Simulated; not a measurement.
TlI, DFT, LDA, all-electron PAW with datasets made for the crystal, scalar-relativistic, run on 1 thread of Arm Neoverse V2 on a shared host.

The cell is COD entry 9008795, as deposited and not checked against the literature; nothing was relaxed. The listed cell was then made from it by scaling, straining or moving an atom.

Command: `dft run input.yaml --threads 1 --pin off --max-ram 3072MiB --backend cpu --events-out ev --progress --plain --runs-dir out`

```yaml
crystal:
  lattice:
    - [4.1123024844, 0.0, 0.0]
    - [0.0, 4.1123024844, 0.0]
    - [0.0, 0.0, 4.1123024844]
  atoms:
    - { symbol: Tl, position: [0.0, 0.0, 0.0] }
    - { symbol: I, position: [0.5, 0.5, 0.5] }
kpoints:
  mp_grid: { grid: [6, 6, 6] }
scf:
  occupations: { method: fermi_dirac, width: 0.03 }
hamiltonian:
  xc: lda
  pseudopotentials: { kind: all_electron, datasets: crystal }
output:
  forces: true
  stress: true
  eigenvalues: true
  efg: { contact_densities: true }
```

How large is the problem that the program sets up?

20 irreducible k-points, 587 plane waves at Γ, 14 bands.

Estimate the wall time and the peak memory.

4.1 s of wall time for 8 SCF iterations, with a peak of 0.44 GiB. Times on shared machines scatter by tens of per cent.

And the same cell and mesh by frozen-core PAW, asked for forces, stress, eigenvalues, efg, on the same hardware?

3.9 s, peak memory 0.37 GiB.
